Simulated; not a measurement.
# ZrGeS on a mismatched substrate

All numbers below come from DFT PBEsol, scalar-relativistic, plane waves, PAW. Settings: 420 eV cutoff, 10×10×6 k-mesh, Gaussian smearing of 0.10 eV, no spin polarisation.

Reference structure (relaxed):

```
Zr Ge S
1.0
     3.60008    0.00000    0.00000
     0.00000    3.60008    0.00000
     0.00000    0.00000    7.99582
Zr Ge S
2 2 2
Direct
  0.00000 0.50000 0.27654
  0.50000 0.00000 0.72346
  0.00000 0.00000 0.00000
  0.50000 0.50000 0.00000
  0.00000 0.50000 0.62014
  0.50000 0.00000 0.37986
```

The a-b plane is strained alike in both directions, as on a substrate, while c and the atoms relax within the symmetry that the strain leaves. Stress is positive in compression; energies are free energies at the smearing used, per atom. In a metal the modulus and the response of c depend on the k mesh and the smearing, and in simple metals such as Al they can be off by tens of per cent.

```tsv
strain (%)	c (Å)	σ in plane (GPa)	ΔE (meV/atom)
-3.0	8.1628	9.44	29.34
-2.0	8.1002	6.10	12.77
-1.0	8.0456	2.94	3.12
+0.0	7.9958	0.00	0.00
+1.0	7.9520	-2.72	2.99
+2.0	7.9096	-5.20	11.63
+3.0	7.8694	-7.45	25.48
```

Task: Get the biaxial modulus twice, from the stresses and from the energies of the innermost pair.

Result: From stress: M = −Δσ/Δε = (2.94 − (-2.72)) / 0.020 = 283 GPa. Two in-plane directions each store σε/2, so the energy density is Mε²: M = (mean ΔE)/(V ε²) = 3.05 meV / (17.272 Å³ × 0.010²) × 0.16022 GPa Å³/meV = 283 GPa. The two agree.

Task: How well does Mε², with M from the stresses, predict the outermost points?

Result: 27.5 meV predicted against 29.3 computed at -3.0 %; 27.5 meV predicted against 25.5 computed at +3.0 %. Compression costs more than stretching, the usual sign of bonds that stiffen as they shorten.

Task: How does c respond, and up to what thickness can a film with 1 % or 2 % misfit stay coherent on a thick substrate?

Result: c answers with ε_c = −0.58 ε. In an isotropic solid that ratio is 2ν/(1 − ν), so ν = r/(2 + r) = 0.23. A film of thickness h stores Mε²h per area, 28.3 mJ/m² per nm at 1 %. The Matthews–Blakeslee balance for pure edge misfit dislocations, h = b/(8πf(1 + ν)) × (ln(h/b) + 1), with b taken as the in-plane vector a = 3.60 Å, solved by iteration, gives 4.0 nm at f = 1 % and 1.4 nm at 2 %. This is an isotropic estimate in which the moduli cancel; the real Burgers vector, glide system, anisotropy and slow kinetics can shift it by a factor of a few, mostly upward.

Cost: 7 runs of about 10 core-minutes in all, on Arm Neoverse V2 (shared hosts).